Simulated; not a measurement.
# SiC: N on a C site

Level of theory: DFT LDA, scalar-relativistic, plane waves, PAW. (420 eV cutoff, 2×2×2 k-mesh, shifted by half a step, Gaussian smearing of 0.01 eV, collinear spin in charge 0 alone)

Host crystal, relaxed:

```cif
data_structure
_symmetry_space_group_name_H-M 'P 1'
_symmetry_Int_Tables_number 1
_cell_length_a 3.0611
_cell_length_b 3.0611
_cell_length_c 3.0611
_cell_angle_alpha 60.000
_cell_angle_beta 60.000
_cell_angle_gamma 60.000
_cell_volume 20.28
loop_
_atom_site_label
_atom_site_type_symbol
_atom_site_fract_x
_atom_site_fract_y
_atom_site_fract_z
_atom_site_occupancy
Si1 Si 0.75000 0.75000 0.75000 1
C1 C 0.00000 0.00000 0.00000 1
```

Supercell of 32 atoms, rows in host cell vectors: -1 -1 3; -1 -1 -1; 3 -1 -1. Atoms relax at the host's cell from a start displaced at random by 0.06 Å near the defect, so other minima may exist. The cell is small, so energies carry finite-size errors of tenths of an eV. The host's Kohn–Sham gap is 1.30 eV. Charged cells are corrected for image charges with the computed static dielectric tensor (mean 10.3) and aligned with the host's potential at far atoms (alignment terms reach 0.05 eV; the program doubts the alignment in some charges, where it is up to 0.05 eV). No band-filling term is added, and the Fermi level counts from the host's valence band top.

Defect: N on a C site at (0.000, 0.000, 0.000) of the host cell.

(1) Does the neutral defect carry a moment, and how do its surroundings relax?

(2) Charges +1, 0 were computed. Which is stable where in the gap?

Answers

(1) It changes the cell's moment by 0.50 μB (a fraction, from partly filled bands). The nearest neighbours before are 4 Si at 1.88 Å; after relaxation the atoms near the site are 4 Si at 1.90 Å; the largest move is 0.02 Å.

(2) Among the charges computed the stable one is +1 at the valence band top and stays so across the gap. In charge 0 the extra carrier would gain by moving to a band edge of the host, so it isn't bound in the gap. In charge 0 the cell has partly filled bands: a level of the defect may be part filled, the carrier may sit in the host's bands, or levels may cross between the k points, so transitions that involve it are doubtful. Levels between neighbouring charges: (+1/0) 1.73 eV.

Cost: 3 runs of about 8.9 core-minutes in all, on AMD EPYC (Zen 3) (shared hosts).